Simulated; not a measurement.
# TeRh: do energies and stresses tell the same story?

Method: DFT r2SCAN, scalar-relativistic, plane waves, PAW.

Cutoff 500 eV; k points 12×12×8 on the computed 4-atom cell (Γ-centred); Gaussian smearing, width 0.10 eV; no spin polarisation.

Relaxed cell: P6_3/mmc, a = 4.020 Å, b = 4.020 Å, c = 5.709 Å, α = 90.00°, β = 90.00°, γ = 120.00°, 4 atoms in the primitive cell. Whether it is the stable form of this composition wasn't checked.

Energies at zero smearing and pressures from the stress tensor, at volumes with shape and atoms relaxed:
```tsv
V (Å³/atom)	E − E(first) (meV/atom)	P (GPa)
17.581	0.00	23.72
18.181	-73.79	16.07
18.780	-121.50	9.70
19.379	-147.50	4.41
19.979	-155.40	0.00
20.578	-148.24	-3.67
21.177	-128.55	-6.72
21.976	-86.41	-9.99
```

Problem. Check P = −dE/dV between neighbouring volumes, and get the bulk modulus from the pressures alone.

Solution. With 1 eV/Å³ = 160.2 GPa:
```csv
middle V (Å³/atom),−ΔE/ΔV (GPa),mean P (GPa)
17.881,19.726,19.892
18.480,12.753,12.885
19.080,6.950,7.058
19.679,2.112,2.207
20.278,-1.915,-1.832
20.878,-5.264,-5.193
21.577,-8.448,-8.354
```

The two differ by 0.17 GPa at most. The mean of two end pressures misses the average over a step by about ΔV² P″/12, up to 0.12 GPa here; with that taken off 0.05 GPa remains. The stress is the derivative of the free energy, not of the energy at zero smearing, and with free energies 0.00 GPa remains. Around V = 19.979 Å³/atom, the two neighbours give B = −V ΔP/ΔV = 19.979 × 8.08 / 1.199 = 134.7 GPa, against B0 = 133.9 GPa from the Birch–Murnaghan fit of the energies.

Wall-clock times with 4 atoms in the input, where recorded: r2SCAN fixed-volume relaxation (7 runs), 81 s to 1.9 min each; r2SCAN single point, 2.9 min; r2SCAN cell relaxation, 3.9 min. They ran on one thread of Arm Neoverse V1. Launch command: `dft run input.yaml --threads 1 --pin off --max-ram 2560MiB --backend cpu --events-out ev --progress --plain --runs-dir out`. The times give a sense of scale, and aren't a controlled comparison. The hosts were shared, so the times are rough. The program was a development build.
